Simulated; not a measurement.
# Rh: the effect of functional

The system is Rh.

```xyz
2
Lattice="2.7491 0.0000 0.0000 -1.3745 2.3808 0.0000 0.0000 0.0000 4.4578" Properties=species:S:1:pos:R:3 pbc="T T T"
Rh    0.0000    1.5872    1.1145
Rh    1.3745    0.7936    3.3434
```

This isn't the form of Rh at room conditions, which is fcc.

The cell isn't the ideal one: volume scaled by 1.02.

Alike in all runs:

| Property | Result |
| --- | --- |
| Program | unnamed code |
| Task | single point |
| Potentials or basis | all-electron LAPW, scalar-relativistic |
| Cutoff | 266 eV (chosen from the basis error) |
| Basis error allowed | 0.001 eV/atom |
| k mesh | 11 × 11 × 6 |
| Occupations | fermi-dirac, width 0.05 eV |
| Spin | no spin polarisation |

```tsv
functional	pressure (GPa)
LDA	-23.3
PBEsol	-17.8
r2SCAN	?
```

What does the run with functional r2SCAN give?

Pressure -13.8 GPa.

Runs at the PBE level aren't shown here.

Wall time of the runs with 2 atoms in the input: r2SCAN single point, 23 s; PBEsol single point, 23 s; LDA single point, 26 s. They ran on one thread of Intel Xeon at 2.7 GHz. This isn't a like-for-like benchmark. The hosts were shared with other jobs. The program was a development build.
